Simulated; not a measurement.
A plane-wave DFT run (scalar-relativistic PAW potentials unless the input names others): input and command.

```yaml
crystal:
  lattice:
    - [2.4649796655, 0.0, 0.0]
    - [-1.2324898327, 7.0684912026, 0.0]
    - [0.0, 0.0, 26.8711538362]
  atoms:
    - { symbol: C, position: [0.8447308498, 0.6690528643, 0.2906926566] }
    - { symbol: C, position: [0.7073399338, 0.4800261902, 0.309616208] }
    - { symbol: C, position: [0.9429062307, 0.7823140636, 0.3351153598] }
    - { symbol: C, position: [0.1608106331, 0.4010175348, 0.3269427377] }
    - { symbol: C, position: [0.4676433958, 0.8167879864, 0.3605920725] }
    - { symbol: C, position: [0.0865454606, 0.3099740693, 0.3744773859] }
    - { symbol: C, position: [0.5049242068, 0.8365379849, 0.4135064797] }
    - { symbol: C, position: [0.5674376269, 0.2881493592, 0.4005018257] }
    - { symbol: C, position: [1.0125362404, 0.8356280789, 0.4401471415] }
    - { symbol: C, position: [0.5321118151, 0.2712251218, 0.4531970369] }
    - { symbol: C, position: [1.0376783188, 0.8332625517, 0.4931456186] }
    - { symbol: C, position: [0.023129949, 0.2698181199, 0.4797463443] }
    - { symbol: C, position: [0.5459715881, 0.8336392514, 0.519766231] }
    - { symbol: C, position: [-0.0030987065, 0.2705106867, 0.5326113589] }
    - { symbol: C, position: [0.5740756655, 0.8373388338, 0.5727576731] }
    - { symbol: C, position: [0.4896514185, 0.2725261055, 0.5591594789] }
    - { symbol: C, position: [1.0827797713, 0.8387043533, 0.5993970063] }
    - { symbol: C, position: [0.4717112374, 0.2902095164, 0.6118424508] }
    - { symbol: C, position: [1.1003163463, 0.8191269831, 0.6523183441] }
    - { symbol: C, position: [-0.0255080753, 0.3121585711, 0.6378550581] }
    - { symbol: C, position: [0.5904338328, 0.7843405221, 0.6777656769] }
    - { symbol: C, position: [-0.0088747866, 0.4028839809, 0.6854272746] }
    - { symbol: C, position: [0.5748467038, -0.329786168, 0.7220261258] }
    - { symbol: C, position: [0.5233864338, 0.4815256184, 0.7028600817] }
basis:
  ecutwfc: 420
kpoints:
  mp_grid: { grid: [14, 5, 1] }
hamiltonian:
  xc: pbe
  dispersion: d3bj
scf:
  occupations: { method: gaussian, width: 0.1 }
  max_iter: 1
output:
  forces: true
  eigenvalues: true
efield:
  axis: 3
  dipole_correction: true
  ramp_width: 0.04
```

```bash
dft run input.yaml --threads 2 --pin off --max-ram 5120MiB --backend cpu --events-out ev --progress --plain --runs-dir out
```

Abridged log:
```
Basis set: ecut = 420 eV, 9091 PW (Γ), exchange–correlation on 36×96×360 points (8 copies of the dense FFT grid, shifted against one another)
Bands: 72, of which v1, the nominal top of the filled ones, is band 48 counted from 1 (47 counted from 0)
Symmetry: 1 space group operations
k-points: 36 of 70 (time reversal used)
SCF iter   1: F=—  HF=-6016.911466 eV  |F-HF|=—  |Δ(HF+E_count)|=         —  Δρ=8.59e-3  dr2=1.71e0  ethr=1.77e-3  p=0.000 e·Å  D=4.01e-5 V/Å  ΔV_dip= 0.00 eV  dr2_dipole=2.42e-7  V_vac-E_F(+/−)=4.90/4.91 eV  ⟨swp⟩=21.0  Hψ=39679  notcnv=0
efield: sawtooth ramp at fractional position 0.9864 (placed from the atoms, in the widest stretch of the axis that holds none; the zero of the levels goes with the place), width 0.0400; the density the first Hamiltonian is built on has a dipole p = 0.000 e·Å; the dipole correction subtracts the counter field D = 4.01e-5 V/Å, which shifts the + side's vacuum level by  0.00 eV against the − side's; the planar-averaged density in the ramp window peaks in size at 3.2e-5 e/Å³
WARN: efield: at this solve's end the planar-averaged density reaches 1.58e-5 e/Å³ inside the ramp window [0.9491, 0.0636] (bound 1e-5 e/Å³); the window's nearer edge stands 6.10 Å from this solve's nearest atom along the axis. Its work functions, free energy, forces, stress, dipole, levels and responses can be off, and this figure does not tell by how much. A short vacuum, a low `basis.ecutwfc` or `basis.ecutrho_ratio` and negative occupations (`scf.occupations.method`) can put density there. See the manual's quickstart, § The vacuum guard
```

Task: What should be changed?

Result: The fault is too few SCF iterations (scf.max_iter: not typed → 1, the first being the value of the sound run). Setting it back cures it. The log, from which this was withheld above, says: «Error: did not converge after 1 iterations: dr2 = 1.71e0 (threshold 1.00e-7), under the density mixer `msr1`, which `scf.mixing.algorithm: auto` chose by the deck's other keys (type `scf.mixing.algorithm: msr1` to keep it); raise `scf.max_iter`, which need not help a stalled SCF, or adjust the mixing (`scf.mixing`) or, under a smearing, its width (`scf.occupations.width` …» The run stopped without converging. A reference run on usual settings, whose relaxation ended at this geometry, converged, and the end of its own relaxation has largest force 0.018 eV/Å, gap on the mesh 0.68 eV.

It took 16 s on 2 threads of AMD EPYC 9R45 96-Core Processor (Zen 5), with other jobs on the host, peak memory 1.3 GiB.